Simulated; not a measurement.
# ZrSeS: consecutive steps of a trajectory

Method: DFT PBE+D3(BJ), scalar-relativistic, plane waves, PAW. The runs took a 420 eV cutoff, a shifted (0.5, 0.5, 0.5 steps) 2×2×2 mesh and Fermi–Dirac smearing (0.22 eV). The mesh is coarse. No spin polarisation.

18 atoms, starting at 1.10 times the perfect crystal's volume (space group P3m1, the cell as given, not relaxed at this level); Langevin thermostat at 2600 K (friction 0.005 fs⁻¹), fixed cell; 32 steps of 6 fs. The run is short and not equilibrated. The time step is on the long side.

Positions in Å, velocities in 0.01 Å/fs, forces in eV/Å; dE is the potential energy from the first frame shown.

```xyz
18
Lattice="-1.9355 3.3525 -6.4361 -3.8711 -6.7049 0.0000 -5.8066 3.3525 6.4361" Properties=species:S:1:pos:R:3:v100:R:3:forces:R:3 pbc="T T T" time_fs=66.00 dE_eV=0.0000 T_K=1884
Zr   -3.7034   -2.2196   -0.0029   -0.0230    0.0472   -0.1351   -3.0511   -0.8882    1.0143
Zr   -5.6203    0.7543    0.1889   -0.4102   -0.9703    0.6244    0.0625    0.4212   -0.3948
Zr   -7.9741    4.7725   -0.1726   -0.6505   -0.2255    0.0385   -0.4417   -0.7244    0.2326
Zr   -1.7051    1.2547    0.0680   -0.1735    0.0155   -0.3640   -1.6414    2.0825   -0.6361
Zr   -7.9385   -1.9292    0.4295   -0.5960    0.4509   -0.0467    0.8130   -1.4497   -0.9309
Zr   -9.6445    1.2419   -0.0898    0.5595   -0.5023   -0.0071   -0.0769   -0.0880   -0.8605
Se   -7.5114    2.4855   -1.1437    0.5203    0.1890    0.3690   -0.3248   -1.9514   -1.2597
Se   -2.3939   -1.4235   -1.8158   -0.2421    0.1730   -0.4780    2.6846    1.5254   -1.3708
Se   -3.8621    1.9907   -1.1611    0.5290    0.2490    0.4492    0.1858    0.8904   -1.4049
Se   -9.8601   -1.4310   -1.6376    0.0740   -0.1049   -0.2170    1.1733    1.2901    0.3638
Se   -3.5464   -4.5104   -1.8624   -0.0949   -0.4502   -0.7766   -1.2254   -0.3671    0.8330
Se   -6.0468   -1.3702   -1.6664   -0.3039   -0.3370    0.9895    0.1472    0.7738    1.8214
S    -5.8951   -3.1970    1.6134   -0.2649    2.1258    0.3864    0.4562   -0.5346   -1.4157
S    -7.8123    0.3785    1.4212    0.8034   -0.4742   -1.0661   -0.0036   -1.1456    0.5706
S    -4.0084   -0.0818   -5.1920    0.5556   -0.2646    0.5572    0.8067    0.2878    1.2761
S    -3.5151   -0.1263    1.3288   -0.0088    0.1745   -0.5646   -0.6601    0.0291    0.6005
S    -5.6665    3.2144    1.3397   -0.5356   -0.5190    0.0481   -0.5533    0.2526    0.5303
S    -5.9897   -3.3388   -5.0910    0.4497    0.2965   -0.3407    1.6489   -0.4038    1.0306
18
Lattice="-1.9355 3.3525 -6.4361 -3.8711 -6.7049 0.0000 -5.8066 3.3525 6.4361" Properties=species:S:1:pos:R:3:v100:R:3:forces:R:3 pbc="T T T" time_fs=72.00 dE_eV=0.1313 T_K=1769
Zr   -3.7104   -2.2235   -0.0156   -0.1938   -0.1844   -0.2837   -2.5992   -1.0980    1.1965
Zr   -5.6427    0.6964    0.2193   -0.3108   -0.9477    0.3716    0.9042    0.8655   -0.9765
Zr   -8.0150    4.7597   -0.1669   -0.7079   -0.1889    0.1515   -0.2381   -0.4114    0.2877
Zr   -1.7178    1.2578    0.0403   -0.2351    0.0823   -0.5551   -1.1616    1.9149   -0.4821
Zr   -7.9714   -1.9089    0.4261   -0.5064    0.2048   -0.0640    0.7030   -2.1567   -0.9313
Zr   -9.6053    1.2154   -0.0975    0.7277   -0.3662   -0.2559   -0.6469    0.4054   -1.0494
Se   -7.4837    2.4971   -1.1233    0.4034    0.1961    0.3104   -0.3000   -2.0520   -1.3388
Se   -2.4029   -1.4162   -1.8489   -0.0639    0.0634   -0.6127    2.4876    1.3556   -1.0482
Se   -3.8305    2.0084   -1.1379    0.5052    0.3366    0.3281   -0.3638    0.7904   -1.3120
Se   -9.8531   -1.4307   -1.6412    0.1504    0.1170    0.1045    0.9708    1.2822    0.5476
Se   -3.5524   -4.5355   -1.9052   -0.0986   -0.3859   -0.6397   -0.9981   -0.3494    1.1983
Se   -6.0641   -1.3884   -1.6015   -0.2702   -0.2665    1.1588    0.2500    0.8110    1.4076
S    -5.9120   -3.0781    1.6304   -0.2932    1.8217    0.1850    0.5269   -0.7171   -1.3897
S    -7.7584    0.3574    1.3545    0.9344   -0.1943   -1.0831   -0.6730   -0.7507    1.3991
S    -3.9781   -0.0873   -5.1458    0.4204    0.0855    0.9198    0.4311    0.3090    0.5902
S    -3.5295   -0.1149    1.3091   -0.4482    0.1948   -0.0854   -0.3919   -0.1187    0.6673
S    -5.6985    3.1950    1.3442   -0.5166   -0.1219    0.0908   -0.3980    0.3294    0.4082
S    -5.9604   -3.3196   -5.1061    0.5130    0.3440   -0.1822    1.4971   -0.4095    0.8254
18
Lattice="-1.9355 3.3525 -6.4361 -3.8711 -6.7049 0.0000 -5.8066 3.3525 6.4361" Properties=species:S:1:pos:R:3:v100:R:3:forces:R:3 pbc="T T T" time_fs=78.00 dE_eV=0.3696 T_K=1687
Zr   -3.7278   -2.2393   -0.0306   -0.3698   -0.3400   -0.2131   -2.0550   -1.0445    1.3146
Zr   -5.6662    0.6408    0.2379   -0.4323   -0.8891    0.2286    2.1427    1.3591   -1.6411
Zr   -8.0633    4.7495   -0.1629   -0.8948   -0.1407   -0.0123   -0.0046   -0.0178    0.4686
Zr   -1.7391    1.2654    0.0048   -0.4532    0.1552   -0.6161   -0.4672    1.4081   -0.0971
Zr   -7.9942   -1.8985    0.4238   -0.2604    0.1267   -0.0115    0.4569   -2.6080   -0.8248
Zr   -9.5639    1.1957   -0.1206    0.6371   -0.2804   -0.5086   -1.1509    0.7063   -0.9620
Se   -7.4644    2.5067   -1.1039    0.2461    0.1230    0.3306   -0.2041   -2.0226   -1.4099
Se   -2.4042   -1.4089   -1.8843    0.0097    0.1708   -0.5493    2.1856    1.1690   -0.5816
Se   -3.8007    2.0263   -1.1240    0.4651    0.2634    0.1337   -0.9370    0.8018   -1.3545
Se   -9.8424   -1.4196   -1.6395    0.2025    0.2509   -0.0438    0.8069    1.2695    0.6849
Se   -3.5639   -4.5522   -1.9331   -0.2794   -0.1665   -0.2833   -0.8565   -0.2878    1.3914
Se   -6.0799   -1.3994   -1.5289   -0.2519   -0.1048    1.2413    0.3565    0.7663    0.8259
S    -5.9221   -2.9832    1.6333   -0.0356    1.3311   -0.0785    0.5945   -0.8298   -1.2728
S    -7.6965    0.3495    1.2951    1.0177   -0.0504   -0.8139   -1.8848   -0.5453    2.3196
S    -3.9482   -0.0733   -5.0893    0.5527    0.3731    0.8999    0.1476    0.2317   -0.1149
S    -3.5566   -0.0994    1.3087   -0.4264    0.3004    0.0630   -0.0642   -0.3295    0.5705
S    -5.7352    3.1918    1.3496   -0.6935    0.0170    0.0788   -0.2460    0.3655    0.2802
S    -5.9159   -3.2925   -5.1131    0.9440    0.5594   -0.0873    1.1794   -0.3919    0.4030
18
Lattice="-1.9355 3.3525 -6.4361 -3.8711 -6.7049 0.0000 -5.8066 3.3525 6.4361" Properties=species:S:1:pos:R:3:v100:R:3:forces:R:3 pbc="T T T" time_fs=84.00 dE_eV=0.7416 T_K=1459
Zr   -3.7554   -2.2644   -0.0414   -0.5318   -0.4903   -0.1478   -1.4534   -0.8396    1.2871
Zr   -5.6857    0.5921    0.2518   -0.1680   -0.7159    0.2100    3.7292    1.9694   -2.3433
Zr   -8.1155    4.7443   -0.1630   -0.8334   -0.0213    0.0147    0.2868    0.3350    0.6358
Zr   -1.7671    1.2806   -0.0311   -0.4547    0.3335   -0.5628    0.3160    0.7763    0.4049
Zr   -7.9997   -1.8914    0.4158    0.0634    0.1018   -0.2465    0.0068   -2.8529   -0.5831
Zr   -9.5298    1.1834   -0.1491    0.4848   -0.1288   -0.4370   -1.5642    0.7360   -0.7608
Se   -7.4584    2.5075   -1.0879   -0.0429   -0.0862    0.2017   -0.0408   -1.8145   -1.4489
Se   -2.4031   -1.3919   -1.9201    0.0121    0.3910   -0.6241    1.8231    0.9542   -0.0222
Se   -3.7787    2.0434   -1.1205    0.2478    0.3097   -0.0206   -1.5355    0.8953   -1.4995
Se   -9.8328   -1.4070   -1.6418    0.1135    0.1682   -0.0274    0.7074    1.2494    0.7925
Se   -3.5799   -4.5598   -1.9434   -0.2501   -0.0843   -0.0574   -0.7766   -0.1944    1.4473
Se   -6.0914   -1.4034   -1.4500   -0.1279   -0.0334    1.3575    0.4548    0.6344    0.0352
S    -5.9152   -2.9176    1.6183    0.2712    0.8454   -0.4050    0.6422   -0.9436   -1.0960
S    -7.6405    0.3495    1.2526    0.7036    0.0517   -0.5166   -3.5097   -0.5275    3.2681
S    -3.9183   -0.0370   -5.0398    0.4245    0.8273    0.7051   -0.0477    0.1249   -0.6490
S    -3.5822   -0.0847    1.3195   -0.3976    0.1730    0.2827    0.2375   -0.5103    0.4371
S    -5.7715    3.2019    1.3564   -0.4985    0.3249    0.1331   -0.0666    0.4015    0.1229
S    -5.8555   -3.2576   -5.1241    1.0317    0.6048   -0.3173    0.7910   -0.3936   -0.0283
18
Lattice="-1.9355 3.3525 -6.4361 -3.8711 -6.7049 0.0000 -5.8066 3.3525 6.4361" Properties=species:S:1:pos:R:3:v100:R:3:forces:R:3 pbc="T T T" time_fs=90.00 dE_eV=1.1070 T_K=1491
Zr   -3.7872   -2.2998   -0.0539   -0.5099   -0.6837   -0.2714   -0.8460   -0.5855    1.1906
Zr   -5.6928    0.5466    0.2607   -0.0377   -0.7793    0.0816    4.7086    2.5702   -2.6008
Zr   -8.1666    4.7374   -0.1660   -0.8597   -0.1988   -0.1098    0.6103    0.6434    0.7739
Zr   -1.7899    1.3039   -0.0640   -0.2828    0.4226   -0.5184    1.0493    0.1259    0.9201
Zr   -7.9949   -1.8881    0.4068    0.0767    0.0093   -0.0431   -0.5917   -2.8823   -0.2446
Zr   -9.5079    1.1786   -0.1801    0.2346   -0.0382   -0.5902   -1.9199    0.5210   -0.5383
Se   -7.4656    2.5006   -1.0760   -0.1861   -0.1347    0.1930    0.1855   -1.4808   -1.4934
Se   -2.3937   -1.3712   -1.9551    0.2906    0.2911   -0.5215    1.4624    0.7608    0.4962
Se   -3.7657    2.0611   -1.1184    0.1629    0.2816    0.0832   -2.1153    1.0018   -1.6902
Se   -9.8294   -1.3885   -1.6390   -0.0029    0.4486    0.1202    0.6720    1.2232    0.8119
Se   -3.5995   -4.5631   -1.9369   -0.4014   -0.0212    0.2723   -0.7776   -0.0609    1.3648
Se   -6.1000   -1.4048   -1.3688   -0.1552   -0.0191    1.3140    0.5782    0.4447   -0.9808
S    -5.8999   -2.8677    1.5873    0.2427    0.8033   -0.6037    0.6889   -1.1019   -0.8238
S    -7.6205    0.3572    1.2269   -0.1224    0.2039   -0.2897   -4.4589   -0.5490    3.8321
S    -3.9039    0.0112   -4.9978    0.0458    0.7735    0.6621   -0.1695    0.0424   -0.9953
S    -3.6038   -0.0720    1.3342   -0.2973    0.2397    0.1999    0.5225   -0.6339    0.3242
S    -5.8002    3.2245    1.3546   -0.4488    0.4252   -0.2020    0.0551    0.3732    0.0216
S    -5.7844   -3.2216   -5.1365    1.2988    0.5927   -0.1287    0.3461   -0.4123   -0.3682
18
Lattice="-1.9355 3.3525 -6.4361 -3.8711 -6.7049 0.0000 -5.8066 3.3525 6.4361" Properties=species:S:1:pos:R:3:v100:R:3:forces:R:3 pbc="T T T" time_fs=96.00 dE_eV=1.3116 T_K=1309
Zr   -3.8145   -2.3388   -0.0695   -0.3796   -0.6112   -0.2470   -0.2661   -0.4226    1.1597
Zr   -5.6838    0.5039    0.2602    0.3204   -0.6262   -0.0782    4.1892    3.2030   -1.9429
Zr   -8.2122    4.7314   -0.1672   -0.6519    0.0045    0.0750    0.9444    0.7756    0.9027
Zr   -1.7970    1.3281   -0.0938    0.0614    0.3672   -0.4613    1.5871   -0.4051    1.3230
Zr   -7.9876   -1.8869    0.4074    0.1455    0.0295    0.0728   -1.3240   -2.8617    0.0762
Zr   -9.4945    1.1752   -0.2191    0.2024   -0.0851   -0.7023   -2.1951    0.1927   -0.3233
Se   -7.4742    2.4876   -1.0706   -0.0934   -0.2790   -0.0110    0.4029   -1.0377   -1.5141
Se   -2.3801   -1.3583   -1.9809    0.1511    0.1341   -0.3289    1.1983    0.6456    0.8117
Se   -3.7554    2.0751   -1.1164    0.1635    0.1890   -0.0254   -2.6251    1.0671   -1.8595
Se   -9.8323   -1.3591   -1.6304   -0.0930    0.5270    0.1654    0.6569    1.1700    0.7662
Se   -3.6216   -4.5619   -1.9169   -0.3400    0.0655    0.3858   -0.8447    0.0842    1.1376
Se   -6.1021   -1.3992   -1.2884    0.0898    0.1960    1.3200    0.6702    0.1340   -2.1868
S    -5.8941   -2.8290    1.5382   -0.0429    0.4653   -0.9952    0.7829   -1.3151   -0.3957
S    -7.6486    0.3609    1.2180   -0.7524   -0.0710   -0.0250   -3.7882   -0.4366    3.6427
S    -3.9054    0.0492   -4.9565   -0.1023    0.4941    0.6898   -0.2321    0.0716   -1.2829
S    -3.6195   -0.0639    1.3425   -0.2032    0.0251    0.0724    0.7879   -0.7013    0.3012
S    -5.8298    3.2527    1.3487   -0.5297    0.5118   -0.0001    0.1322    0.3276   -0.0352
S    -5.7151   -3.1771   -5.1433    0.9735    0.8849   -0.1155   -0.0767   -0.4913   -0.5806
18
Lattice="-1.9355 3.3525 -6.4361 -3.8711 -6.7049 0.0000 -5.8066 3.3525 6.4361" Properties=species:S:1:pos:R:3:v100:R:3:forces:R:3 pbc="T T T" time_fs=102.00 dE_eV=1.2776 T_K=1199
Zr   -3.8409   -2.3737   -0.0744   -0.4827   -0.5480    0.0783    0.3172   -0.3214    1.0627
Zr   -5.6540    0.4731    0.2519    0.6209   -0.3788   -0.1617    2.5236    3.8814   -0.7348
Zr   -8.2501    4.7338   -0.1648   -0.6032    0.0715    0.0058    1.2315    0.6865    0.9157
Zr   -1.7928    1.3474   -0.1216    0.0862    0.2634   -0.4572    1.8208   -0.7575    1.5515
Zr   -7.9835   -1.8899    0.4100   -0.0323   -0.1275    0.0207   -1.9700   -2.8053    0.3091
Zr   -9.4852    1.1748   -0.2584    0.1041    0.0611   -0.5998   -2.2921   -0.1360   -0.1183
Se   -7.4799    2.4664   -1.0768   -0.0935   -0.4097   -0.1956    0.5532   -0.5210   -1.4482
Se   -2.3599   -1.3481   -2.0041    0.5142    0.2033   -0.4343    0.9799    0.5574    1.0848
Se   -3.7502    2.0846   -1.1268   -0.0010    0.1244   -0.3199   -2.8866    1.0235   -1.8863
Se   -9.8384   -1.3242   -1.6150   -0.1116    0.6339    0.3427    0.6556    1.0777    0.6621
Se   -3.6392   -4.5503   -1.8922   -0.2482    0.3254    0.4268   -0.9408    0.1821    0.8496
Se   -6.0926   -1.3932   -1.2229    0.2237   -0.0096    0.8250    0.6363   -0.2043   -3.2882
S    -5.8893   -2.8087    1.4849    0.2091    0.1887   -0.7411    0.8396   -1.5718    0.0720
S    -7.7080    0.3479    1.2377   -1.0704   -0.3488    0.6110   -2.0362   -0.2769    2.8617
S    -3.9162    0.0847   -4.9284   -0.2560    0.6942    0.2298   -0.2198    0.1103   -1.4420
S    -3.6337   -0.0778    1.3546   -0.2471   -0.4826    0.3316    1.0388   -0.6392    0.2957
S    -5.8572    3.2785    1.3458   -0.3796    0.3431   -0.1001    0.1950    0.2869   -0.0839
S    -5.6608   -3.1293   -5.1498    0.8038    0.7013   -0.1095   -0.4459   -0.5724   -0.6630
```

Q: What is the next frame? The thermostat's random kicks make it one of many possible.

A:
```xyz
18
Lattice="-1.9355 3.3525 -6.4361 -3.8711 -6.7049 0.0000 -5.8066 3.3525 6.4361" Properties=species:S:1:pos:R:3:v100:R:3:forces:R:3 pbc="T T T" time_fs=108.00 dE_eV=1.0763 T_K=1279
Zr   -3.8690   -2.4026   -0.0683   -0.4378   -0.4123    0.1216    0.8154   -0.2014    0.9238
Zr   -5.6151    0.4584    0.2359    0.6224   -0.0974   -0.3382    0.9184    4.2948    0.3380
Zr   -8.2872    4.7405   -0.1584   -0.6234    0.1497    0.1994    1.5486    0.5605    0.7452
Zr   -1.7837    1.3583   -0.1451    0.2174    0.0949   -0.3258    1.7616   -0.9717    1.6521
Zr   -7.9899   -1.9032    0.4120   -0.1889   -0.3046    0.0510   -2.2608   -2.4957    0.4667
Zr   -9.4913    1.1814   -0.2914   -0.2983    0.1490   -0.4929   -2.0766   -0.4943    0.1469
Se   -7.4887    2.4393   -1.0909   -0.1940   -0.4776   -0.2694    0.6610   -0.0485   -1.3423
Se   -2.3295   -1.3327   -2.0272    0.4918    0.3079   -0.3263    0.7755    0.4961    1.3334
Se   -3.7547    2.0930   -1.1413   -0.1490    0.1527   -0.1587   -2.8436    0.8958   -1.7615
Se   -9.8487   -1.2810   -1.5978   -0.2303    0.8007    0.2276    0.6672    0.9230    0.5434
Se   -3.6587   -4.5257   -1.8612   -0.4051    0.4956    0.5923   -1.0202    0.2214    0.5028
Se   -6.0781   -1.3992   -1.1810    0.2535   -0.1965    0.5480    0.4627   -0.3343   -3.9360
S    -5.8768   -2.8057    1.4451    0.1982   -0.1067   -0.5512    0.7411   -1.7964    0.4434
S    -7.7837    0.3279    1.2906   -1.3096   -0.3168    1.0634   -0.4562   -0.2610    1.8525
S    -3.9214    0.1279   -4.9284    0.0837    0.7383   -0.2188   -0.2211    0.0398   -1.3336
S    -3.6436   -0.1128    1.3783   -0.0750   -0.6684    0.4477    1.1202   -0.4524    0.1901
S    -5.8730    3.2936    1.3460   -0.1420    0.1559    0.1041    0.2271    0.2268   -0.1063
S    -5.6148   -3.0900   -5.1551    0.6949    0.6051   -0.0670   -0.8203   -0.6025   -0.6587
```

Wall-clock times with 18 atoms in the input: PBE+D3(BJ) single point, 3 s; PBE+D3(BJ) dynamics run, 2 min. They ran on 4 threads (processor not recorded). Launch command: `dft run input.yaml --threads 4 --pin off --max-ram 5120MiB --backend cpu --events-out ev --progress --plain --runs-dir out`. The times give a sense of scale, and aren't a controlled comparison. The program was a development build.
